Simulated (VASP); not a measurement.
Write the native input for VASP 6.6.1 that does the following.

| Quantity | Value |
| --- | --- |
| Task | band structure |
| Functional | LDA |
| Potentials or basis | VASP PAW LDA potentials, release 64 (Hg, S) |
| Cutoff | 520 eV |
| k mesh | 6 × 6 × 2 |
| Occupations | gaussian, width 0.02 eV |
| Spin | spin-orbit coupling, no magnetisation |
| Ladder | free |
| Further INCAR settings | ALGO = Normal; EDIFF = 1e-06 |

The structure of HgS lies in POSCAR:

```
HgS
1.0
    4.1450000000      0.0000000000      0.0000000000
   -2.0725000000      3.5896752987      0.0000000000
    0.0000000000      0.0000000000      9.4960000000
Hg S
3 3
Direct
    0.2802000000      0.2802000000      0.0000000000
    0.0000000000      0.7198000000      0.3333333333
    0.7198000000      0.0000000000      0.6666666667
    0.5111000000      0.5111000000      0.5000000000
    0.0000000000      0.4889000000      0.8333333333
    0.4889000000      0.0000000000      0.1666666667
```

Measurements of this composition are mostly on another form, of space group No. 152.

One way to write it, as run:

INCAR

```
SYSTEM = HgS
ALGO = Normal
EDIFF = 1E-6
ENCUT = 520
GGA = CA
GGA_COMPAT = .False.
ISIF = 2
ISMEAR = 0
KPAR = 4
LASPH = .True.
LCHARG = .False.
LORBIT = 11
LREAL = .False.
LSORBIT = .True.
LWAVE = .False.
MAGMOM = 0 0 0 0 0 0 0 0 0 0 0 0 0 0 0 0 0 0
NELM = 100
PREC = Accurate
SIGMA = 0.02
```

KPOINTS

```
k-points
0
Gamma
  6 6 2
  0 0 0
```

KPOINTS_OPT

```
path GMKGALHA,LM,KH
10
line-mode
reciprocal
 0.0000000000  0.0000000000  0.0000000000  G
 0.5000000000  0.0000000000  0.0000000000  M

 0.5000000000  0.0000000000  0.0000000000  M
 0.3333333333  0.3333333333  0.0000000000  K

 0.3333333333  0.3333333333  0.0000000000  K
 0.0000000000  0.0000000000  0.0000000000  G

 0.0000000000  0.0000000000  0.0000000000  G
 0.0000000000  0.0000000000  0.5000000000  A

 0.0000000000  0.0000000000  0.5000000000  A
 0.5000000000  0.0000000000  0.5000000000  L

 0.5000000000  0.0000000000  0.5000000000  L
 0.3333333333  0.3333333333  0.5000000000  H

 0.3333333333  0.3333333333  0.5000000000  H
 0.0000000000  0.0000000000  0.5000000000  A

 0.5000000000  0.0000000000  0.5000000000  L
 0.5000000000  0.0000000000  0.0000000000  M

 0.3333333333  0.3333333333  0.0000000000  K
 0.3333333333  0.3333333333  0.5000000000  H
```

Potentials or basis: VASP PAW LDA potentials, release 64 (Hg, S).

Command:

```bash
$ cat potpaw_LDA.64/Hg/POTCAR potpaw_LDA.64/S/POTCAR > POTCAR
$ mpirun -np 4 vasp_ncl > vasp.out
```

Results of the run:

The pressure is -1.5 GPa. The largest force is 0.102 eV/Å and the valence electrons inside the program's atomic spheres are Hg 10.52; S 3.65.

It took 3.6 min on 4 MPI ranks on AMD EPYC 9R14 (Zen 4), with other jobs on the host, peak memory 0.66 GiB a rank.
